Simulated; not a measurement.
# CrBr2 (C2/m): further runs, part 2 of 2

## Step 4: Band structure, r2SCAN, collinear spin, ferromagnetic start

File input.yaml:

```yaml
crystal:
  lattice:
    - [3.744669, -1.831055, 0.0]
    - [3.744669, 1.831055, 0.0]
    - [-0.726847, 0.0, 6.465946]
  atoms:
    - { symbol: Br, position: [0.354226, 0.354226, 0.766772] }
    - { symbol: Br, position: [0.645774, 0.645774, 0.233228] }
    - { symbol: Cr, position: [0.0, 0.0, 0.0], spin: 3.0 }
kpoints:
  mp_grid: { grid: [8, 8, 4] }
  band_path:
    path:
      - [0.0, 0.0, 0.0]
      - [0.5, 0.5, -1.0]
      - [0.2559346213, 0.2559346213, -1.3555755693]
      - [0.5, 0.5, -0.5]
      - [0.6972530148, 0.3027469852, -0.5]
    npoints: 10
scf:
  occupations: { method: fermi_dirac, width: 0.05 }
hamiltonian:
  xc: r2scan
  pseudopotentials: { kind: all_electron, lapw: { basis_error: 0.002 } }
magnetization:
  spin_polarized: true
output:
  forces: true
  stress: true
  eigenvalues: true
```

Command:

```console
> dft run input.yaml --threads 4 --pin off --max-ram 12288MiB --backend cpu --events-out ev --progress --plain --runs-dir out
```

Run time: 62 s. Hardware: 4 threads of Intel Xeon Platinum 8375C at 2.90GHz (Ice Lake), shared host; peak memory 1 GiB.

Results (log left out):

```yaml
Free_energy: -170479.5406 eV
Pressure: -0.7 GPa
Largest_force: 0.101 eV/Å
Band_gap_on_the_k_mesh: 1.12 eV, indirect (least direct gap 1.30 eV)
Band_gap_along_the_path: 1.37 eV, indirect (least direct gap 1.41 eV)
Net_moment: 4.00 μB per cell
Absolute_moment: 4.21 μB per cell
Site_moments: Br -0.02; Cr +3.75 μB
```

Forces in eV/Å, atoms in the order of the input:
```
Br   0.004  0.000  0.101
Br  -0.004  0.000 -0.101
Cr   0.000  0.000  0.000
```

Stress tensor (GPa, compression positive):
```
-0.80  0.00  0.00
 0.00 -0.78  0.00
 0.00  0.00 -0.56
```

Levels at the corners of the path, in eV from the valence-band top:
Spin up:
| point | band 31 | band 32 | band 33 | band 34 | band 35 | band 36 | band 37 | band 38 |
| --- | --- | --- | --- | --- | --- | --- | --- | --- |
| Γ | -1.81 | -1.20 | -0.99 | -0.12 | 1.60 | 3.32 | 4.49 | 7.28 |
| Y | -1.77 | -1.03 | -0.81 | -0.05 | 1.66 | 5.48 | 5.92 | 7.42 |
| F | -1.83 | -1.08 | -0.58 | -0.40 | 1.56 | 4.76 | 6.10 | 6.47 |
| L | -1.85 | -1.03 | -0.79 | 0.00 | 1.54 | 4.74 | 4.97 | 7.08 |
| I | -1.44 | -1.18 | -0.80 | -0.19 | 1.66 | 5.40 | 5.78 | 7.38 |
Spin down:
```csv
point,band 28,band 29,band 30,band 31,band 32,band 33
Γ,-2.26,-2.25,-2.16,2.81,3.02,3.40
Y,-3.24,-3.10,-2.74,2.56,3.58,4.00
F,-2.99,-2.46,-2.41,2.65,3.51,3.76
L,-2.97,-2.63,-2.56,2.54,3.47,4.00
I,-3.59,-3.01,-2.61,3.43,3.62,3.78
```

r2SCAN opens gaps a little over a GGA but as a rule still falls short of measured ones.

## Step 5: Single point, LDA, collinear spin, ferromagnetic start, 27.78 Å³/atom (volume scaled by 0.94)

File input.yaml:

```yaml
crystal:
  lattice:
    - [3.6682257341, -1.7936760423, 0.0]
    - [3.6682257341, 1.7936760423, 0.0]
    - [-0.7120092244, 0.0, 6.3339508813]
  atoms:
    - { symbol: Br, position: [0.354226, 0.354226, 0.766772] }
    - { symbol: Br, position: [0.645774, 0.645774, 0.233228] }
    - { symbol: Cr, position: [0.0, 0.0, 0.0], spin: 3.0 }
kpoints:
  mp_grid: { grid: [8, 8, 4] }
scf:
  occupations: { method: fermi_dirac, width: 0.05 }
hamiltonian:
  xc: lda
  pseudopotentials: { kind: all_electron, lapw: { basis_error: 0.002 } }
magnetization:
  spin_polarized: true
output:
  forces: true
  stress: true
  eigenvalues: true
```

Command:

```console
> dft run input.yaml --threads 4 --pin off --max-ram 12288MiB --backend cpu --events-out ev --progress --plain --runs-dir out
```

Run time: 22 s. Hardware: 4 threads of Intel Xeon Platinum 8488C (Sapphire Rapids), shared host; peak memory 0.88 GiB.

The run converged. Its results:

```yaml
Free_energy: -170214.2408 eV
Pressure: -2.1 GPa
Largest_force: 0.170 eV/Å
Band_gap_on_the_k_mesh: 0.28 eV, indirect (least direct gap 0.51 eV)
Net_moment: 4.00 μB per cell
Absolute_moment: 4.14 μB per cell
Site_moments: Br +0.00; Cr +3.61 μB
```

## Step 6: Single point, LDA, collinear spin, ferromagnetic start, 28.37 Å³/atom (volume scaled by 0.96)

input.yaml: that of step 5 with these lines changed.

```diff
@@ -2,5 +2,5 @@
   lattice:
-    - [3.6682257341, -1.7936760423, 0.0]
-    - [3.6682257341, 1.7936760423, 0.0]
-    - [-0.7120092244, 0.0, 6.3339508813]
+    - [3.6940591609, -1.8063079799, 0.0]
+    - [3.6940591609, 1.8063079799, 0.0]
+    - [-0.717023539, 0.0, 6.3785576389]
   atoms:
```

Potentials or basis: all-electron LAPW, scalar-relativistic.

Command:

```console
> dft run input.yaml --threads 4 --pin off --max-ram 12288MiB --backend cpu --events-out ev --progress --plain --runs-dir out
```

It took 23 s on 4 threads of Intel Xeon Platinum 8488C (Sapphire Rapids), shared host; peak memory 0.88 GiB.

It converged, with:

| Quantity | Value |
| --- | --- |
| Free energy | -170214.2131 eV |
| Pressure | -2.9 GPa |
| Largest force | 0.315 eV/Å |
| Band gap on the k mesh | 0.28 eV, indirect (least direct gap 0.51 eV) |
| Net moment | 4.00 μB per cell |
| Absolute moment | 4.16 μB per cell |
| Site moments | Br -0.00; Cr +3.63 μB |

## Step 7: Single point, LDA, collinear spin, ferromagnetic start, 28.97 Å³/atom (volume scaled by 0.98)

input.yaml: that of step 6 with these lines changed.

```diff
@@ -2,5 +2,5 @@
   lattice:
-    - [3.6940591609, -1.8063079799, 0.0]
-    - [3.6940591609, 1.8063079799, 0.0]
-    - [-0.717023539, 0.0, 6.3785576389]
+    - [3.719536236, -1.81876567, 0.0]
+    - [3.719536236, 1.81876567, 0.0]
+    - [-0.7219686852, 0.0, 6.4225490817]
   atoms:
```

Command:

```console
> dft run input.yaml --threads 4 --pin off --max-ram 12288MiB --backend cpu --events-out ev --progress --plain --runs-dir out
```

Wall time 22 s (4 threads of Intel Xeon Platinum 8488C (Sapphire Rapids), shared host); peak memory 0.87 GiB.

Results (log left out):

```yaml
Free_energy: -170214.1773 eV
Pressure: -3.6 GPa
Largest_force: 0.452 eV/Å
Band_gap_on_the_k_mesh: 0.28 eV, indirect (least direct gap 0.50 eV)
Net_moment: 4.00 μB per cell
Absolute_moment: 4.17 μB per cell
Site_moments: Br -0.01; Cr +3.65 μB
```

## Step 8: Single point, LDA, collinear spin, ferromagnetic start, 29.56 Å³/atom

input.yaml: that of step 7 with these lines changed.

```diff
@@ -2,5 +2,5 @@
   lattice:
-    - [3.719536236, -1.81876567, 0.0]
-    - [3.719536236, 1.81876567, 0.0]
-    - [-0.7219686852, 0.0, 6.4225490817]
+    - [3.744669, -1.831055, 0.0]
+    - [3.744669, 1.831055, 0.0]
+    - [-0.726847, 0.0, 6.465946]
   atoms:
```

Command:

```console
> dft run input.yaml --threads 4 --pin off --max-ram 12288MiB --backend cpu --events-out ev --progress --plain --runs-dir out
```

It took 21 s on 4 threads of Intel Xeon Platinum 8488C (Sapphire Rapids), shared host; peak memory 0.88 GiB.

The run converged. Its results:

| Item | Value |
| --- | --- |
| Free energy | -170214.1342 eV |
| Pressure | -4.2 GPa |
| Largest force | 0.579 eV/Å |
| Band gap on the k mesh | 0.28 eV, indirect (least direct gap 0.50 eV) |
| Net moment | 4.00 μB per cell |
| Absolute moment | 4.18 μB per cell |
| Site moments | Br -0.01; Cr +3.67 μB |

## Step 9: Single point, LDA, collinear spin, ferromagnetic start, 30.15 Å³/atom (volume scaled by 1.02)

input.yaml: that of step 8 with these lines changed.

```diff
@@ -2,5 +2,5 @@
   lattice:
-    - [3.744669, -1.831055, 0.0]
-    - [3.744669, 1.831055, 0.0]
-    - [-0.726847, 0.0, 6.465946]
+    - [3.7694688552, -1.8431815455, 0.0]
+    - [3.7694688552, 1.8431815455, 0.0]
+    - [-0.7316606966, 0.0, 6.5087680824]
   atoms:
```

Potentials or basis: all-electron LAPW, scalar-relativistic.

Command:

```console
> dft run input.yaml --threads 4 --pin off --max-ram 12288MiB --backend cpu --events-out ev --progress --plain --runs-dir out
```

It took 21 s on 4 threads of Intel Xeon Platinum 8488C (Sapphire Rapids), shared host; peak memory 0.86 GiB.

It converged, with:

```yaml
Free_energy: -170214.0849 eV
Pressure: -4.7 GPa
Largest_force: 0.696 eV/Å
Band_gap_on_the_k_mesh: 0.28 eV, indirect (least direct gap 0.49 eV)
Net_moment: 4.00 μB per cell
Absolute_moment: 4.19 μB per cell
Site_moments: Br -0.01; Cr +3.69 μB
```

## Step 10: Single point, LDA, collinear spin, ferromagnetic start, 30.74 Å³/atom (volume scaled by 1.04)

input.yaml: that of step 9 with these lines changed.

```diff
@@ -2,5 +2,5 @@
   lattice:
-    - [3.7694688552, -1.8431815455, 0.0]
-    - [3.7694688552, 1.8431815455, 0.0]
-    - [-0.7316606966, 0.0, 6.5087680824]
+    - [3.7939466115, -1.8551505922, 0.0]
+    - [3.7939466115, 1.8551505922, 0.0]
+    - [-0.7364118732, 0.0, 6.5510339945]
   atoms:
```

Command:

```console
> dft run input.yaml --threads 4 --pin off --max-ram 12288MiB --backend cpu --events-out ev --progress --plain --runs-dir out
```

Run time: 27 s. Hardware: 4 threads of Intel Xeon Platinum 8488C (Sapphire Rapids), shared host; peak memory 0.87 GiB.

Results (log left out):

```yaml
Free_energy: -170214.0301 eV
Pressure: -5.2 GPa
Largest_force: 0.803 eV/Å
Band_gap_on_the_k_mesh: 0.29 eV, indirect (least direct gap 0.48 eV)
Net_moment: 4.00 μB per cell
Absolute_moment: 4.20 μB per cell
Site_moments: Br -0.02; Cr +3.71 μB
```

## Step 11: Single point, LDA, collinear spin, ferromagnetic start, 31.33 Å³/atom (volume scaled by 1.06)

input.yaml: that of step 10 with these lines changed.

```diff
@@ -2,5 +2,5 @@
   lattice:
-    - [3.7939466115, -1.8551505922, 0.0]
-    - [3.7939466115, 1.8551505922, 0.0]
-    - [-0.7364118732, 0.0, 6.5510339945]
+    - [3.8181125281, -1.8669671566, 0.0]
+    - [3.8181125281, 1.8669671566, 0.0]
+    - [-0.7411025211, 0.0, 6.5927614507]
   atoms:
```

Command:

```console
> dft run input.yaml --threads 4 --pin off --max-ram 12288MiB --backend cpu --events-out ev --progress --plain --runs-dir out
```

It took 26 s on 4 threads of Intel Xeon Platinum 8488C (Sapphire Rapids), shared host; peak memory 0.87 GiB.

It converged, with:

```yaml
Free_energy: -170213.9704 eV
Pressure: -5.6 GPa
Largest_force: 0.902 eV/Å
Band_gap_on_the_k_mesh: 0.29 eV, indirect (least direct gap 0.48 eV)
Net_moment: 4.00 μB per cell
Absolute_moment: 4.22 μB per cell
Site_moments: Br -0.02; Cr +3.73 μB
```

## Step 12: Equation of state, LDA, collinear spin, ferromagnetic start

Potentials or basis: all-electron LAPW, scalar-relativistic.

This step only gathers the single runs of the series.

Results:

* Equilibrium volume: 26.50 Å³/atom (rough: see the caveat)
* Bulk modulus at fixed shape and positions: 50 GPa (rough)

Energy against volume, from the lowest point:
| volume (Å³/atom) | energy (meV/atom) |
| --- | --- |
| 27.783 | 0.00 |
| 28.374 | 9.22 |
| 28.966 | 21.17 |
| 29.557 | 35.52 |
| 30.148 | 51.96 |
| 30.739 | 70.22 |
| 31.330 | 90.14 |

Caveat: the minimum lies near or beyond the end of the volumes run; the cell was scaled at fixed shape and fractional positions, which overstates the stiffness of a crystal with free parameters, most of all of layers and chains.

## Step 13: Overview

| task | level | cutoff (eV) | gap on the mesh (eV) | pressure (GPa) | moment (μB) | largest force (eV/Å) |
| --- | --- | --- | --- | --- | --- | --- |
| band structure | LDA | 250 | 0.28 | -4.2 | 4.00 | 0.58 |
| band structure | PBEsol | 250 | 0.43 | -2.4 | 4.00 | 0.40 |
| band structure | r2SCAN | 250 | 1.12 | -0.7 | 4.00 | 0.10 |
| equation of state | LDA | - | - | - | - | - |

Alike in all rows: potentials or basis all-electron LAPW, scalar-relativistic; spin collinear, ferromagnetic start; cell as given; k mesh 8 × 8 × 4; smearing fermi-dirac 0.05 eV; basis error allowed 0.002 eV/atom.

On the cell as given the gap runs from 0.28 eV (LDA) to 1.12 eV (r2SCAN). The pressure there spans -4.2 GPa (LDA) to -0.7 GPa (r2SCAN); a positive pressure means that this level wants a larger cell, a negative one a smaller.

Caveats: this functional lacks dispersion, which binds the layers, so the pressure and a relaxed spacing across them are unreliable (some runs); the minimum lies near or beyond the end of the volumes run (some runs); the cell was scaled at fixed shape and fractional positions, which overstates the stiffness of a crystal with free parameters, most of all of layers and chains (some runs).

Compare energies only between runs with the same functional and basis.
